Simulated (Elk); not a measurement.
**CoSi: Fourier components of the all-electron density**

```
Co Si
1.0
     2.78133    0.00000    0.00000
     0.00000    2.78133    0.00000
     0.00000    0.00000    2.78133
Co Si
1 1
Cartesian
  0.0000 0.0000 0.0000
  1.3907 1.3907 1.3907
```

Atom numbers follow the list: Co1, Si2.

Conventional cell: a = 2.781 Å, b = 2.781 Å, c = 2.781 Å, α = 90.00°, β = 90.00°, γ = 90.00°. Co (atom 1) has 8 Si at 2.41 Å as nearest neighbours. Si (atom 2) is surrounded by 8 Co at 2.41 Å.

The cell is the one relaxed in the Materials Project (mp-22746), not relaxed further here; entries there can be hypothetical.

Runs of this kind can end on a higher state of the open shell or of the magnetic order, so this needn't be the ground state of the method.

Method: Elk 11.2.3 with local patches, DFT, PBE, all-electron APW+lo, Dirac cores, scalar-relativistic bands.

Numerical set-up: a Γ-centred 12×12×12 k mesh, Fermi–Dirac smearing of 0.0544 eV, R·Kmax = 8 on the mean sphere radius, lmax = 10, spin-polarised from start moments Co1 up, ending with a cell moment of 0.60 μB; Elk's stock basis has no local orbital for empty d or f shells, so empty levels can lie too high; no run of a second program bears this one out, and levels, gaps and moments can depend on Elk's basis and start.

|F| is in electrons for the cell listed above (2 atoms), for atoms at rest (no thermal factor, no anomalous dispersion); h k l refer to that cell's reciprocal vectors, one member of each set of equal d and |F|. The magnetic column is the Fourier component of the spin density alone, without orbital moment.

```csv
h k l,count,d (Å),sin θ/λ (1/Å),F modulus (e),magnetic F modulus (μB)
1 0 0,6,2.7813,0.180,?,?
0 1 -1,12,1.9667,0.254,?,?
1 1 -1,8,1.6058,0.311,9.18,0.300
2 0 0,6,1.3907,0.360,23.31,0.265
1 0 2,24,1.2439,0.402,7.41,0.206
1 1 2,24,1.1355,0.440,20.42,0.154
0 2 -2,12,0.9834,0.508,18.20,0.102
1 2 -2,24,0.9271,0.539,5.54,0.069
0 3 0,6,0.9271,0.539,5.51,0.152
3 0 -1,24,0.8795,0.568,?,?
3 1 1,24,0.8386,0.596,5.04,0.080
2 -2 2,8,0.8029,0.623,15.09,0.015
2 3 0,24,0.7714,0.648,4.72,0.042
1 -2 -3,48,0.7433,0.673,13.97,0.024
0 4 0,6,0.6953,0.719,13.04,0.095
2 -2 -3,24,0.6746,0.741,4.36,0.014
4 0 1,24,0.6746,0.741,4.34,0.070
4 1 -1,24,0.6556,0.763,12.29,0.052
3 3 0,12,0.6556,0.763,12.30,0.002
3 3 1,24,0.6381,0.784,4.26,0.012
```

Q: Fill in the row 0 1 -1.

A: |F| = 27.84 e, magnetic 0.388 μB.

Q: Fill in the row 3 0 -1.

A: |F| = 16.44 e, magnetic 0.113 μB.

Q: Fill in the row 1 0 0.

A: |F| = 11.85 e, magnetic 0.472 μB.

Q: What is F(000)?

A: The number of electrons in the cell, 41.

Time and hardware: the Elk run behind this (2 atoms in its input) took 7.3 min of wall time on one thread (processor not recorded). Command: `OMP_NUM_THREADS=1 elk`.
